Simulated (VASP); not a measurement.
NiO2: single point with PBE

Crystal: NiO2.

```
Ni O
1.0
     1.40213    0.80952    6.97429
    -1.40213    0.80952    6.97429
     0.00000   -1.61904    6.97429
Ni O
1 2
Direct
  0.00000 0.00000 0.00000
  0.37879 0.37879 0.37879
  0.62121 0.62121 0.62121
```

The cell comes from a database or a generator and needn't be the stable form of this composition.

```yaml
Program: VASP 6.6.1
Task: single point
Functional: PBE
Potentials_or_basis: VASP PAW PBE potentials, release 64 (Ni, O)
Cutoff: 520 eV
k_mesh: 11 × 11 × 11
Occupations: fermi-dirac, width 0.05 eV
Spin: collinear spin, ferromagnetic start
Starting_moments: "[2.5, 0.0, 0.0] μB"
```

```json
{"Pressure": "1.3 GPa", "Largest force": "0.042 eV/Å", "Band gap on the k mesh": "1.30 eV, indirect (least direct gap 1.56 eV)", "Net moment": "0.00 μB per cell", "Valence electrons inside the program's atomic spheres": "Ni 9.49; O 4.91"}
```

Forces in eV/Å, atoms in the order of the input:
```
Ni   0.000  0.000  0.000
O    0.000  0.000  0.042
O    0.000  0.000 -0.042
```

Stress tensor (GPa, compression positive):
```
1.92 0.00 0.00
0.00 1.92 0.00
0.00 0.00 0.02
```

Levels at points of the mesh, in eV from the valence-band top:
Spin up:
| k point | band 9 | band 10 | band 11 | band 12 | band 13 | band 14 |
| --- | --- | --- | --- | --- | --- | --- |
| (0.00, 0.00, 0.00) | -0.81 | -0.81 | -0.10 | 2.41 | 2.41 | 6.95 |
Spin down:
| k point | band 8 | band 9 | band 10 | band 11 | band 12 | band 13 | band 14 | band 15 |
| --- | --- | --- | --- | --- | --- | --- | --- | --- |
| (0.00, 0.00, 0.00) | -1.12 | -0.81 | -0.81 | -0.10 | 2.41 | 2.41 | 6.95 | 10.51 |

It took 10 min on 1 thread of Intel(R) Xeon(R) 6975P-C (Granite Rapids) (shared host), peak memory 0.6 GiB.

Caveat: the starting moments collapsed, and a magnetic state may lie lower; an odd mesh through Γ misses points on the zone boundary, where band edges often lie. A hybrid or GW would open this gap; PBE tends to underestimate it.
